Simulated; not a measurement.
CrSBr:

```xyz
6
Lattice="3.5405 0.0000 0.0000 0.0000 4.7555 0.0000 0.0000 0.0000 8.3940" Properties=species:S:1:pos:R:3 pbc="T T T"
Br    1.7702    2.3777    2.8040
Br    0.0000    0.0000    5.5901
Cr    0.0000    2.3777    1.0178
Cr    1.7702    0.0000    7.3762
S     0.0000    0.0000    0.5918
S     1.7702    2.3777    7.8023
```

The cell is a database's computed one.

Base run:

- Program: an electronic-structure code
- Functional: PBE
- Potentials or basis: built-in PAW
- Cutoff: 420 eV (not typed: the program's choice for these potentials)
- k mesh: 8 × 6 × 3
- Occupations: fermi-dirac, width 0.05 eV
- Spin: no spin polarisation

Its results: band gap on the k mesh none (metal or under the smearing width); pressure -4.7 GPa; largest force 0.405 eV/Å.

Problem. The run is repeated on the same cell with these changes: spin from no spin polarisation to collinear spin, ferromagnetic start. What comes out?

Solution. Band gap on the k mesh 0.43 eV, direct; pressure 0.2 GPa; net moment 6.00 μB per cell; site moments Br +0.01; Cr +2.71; S -0.10 μB; largest force 0.140 eV/Å.

Caveats: semilocal functionals often make such compounds metallic where correlation or magnetic order opens a gap, which also shifts bond lengths (some runs); odd divisions of the mesh miss points on the zone boundary, where band edges often lie, so the gap on the mesh can be too wide (some runs).

A k mesh can miss the band edges.

Cost: of two timed runs behind this (PBE single point; inputs of 6 atoms), the shorter took 8 s of wall time and the longer 26 s, on 2 threads of Arm Neoverse V1. Launch command: `dft run input.yaml --threads 2 --pin off --max-ram 5632MiB --backend cpu --events-out ev --progress --plain --runs-dir out`. The hosts were shared with other jobs. The program was a development build.
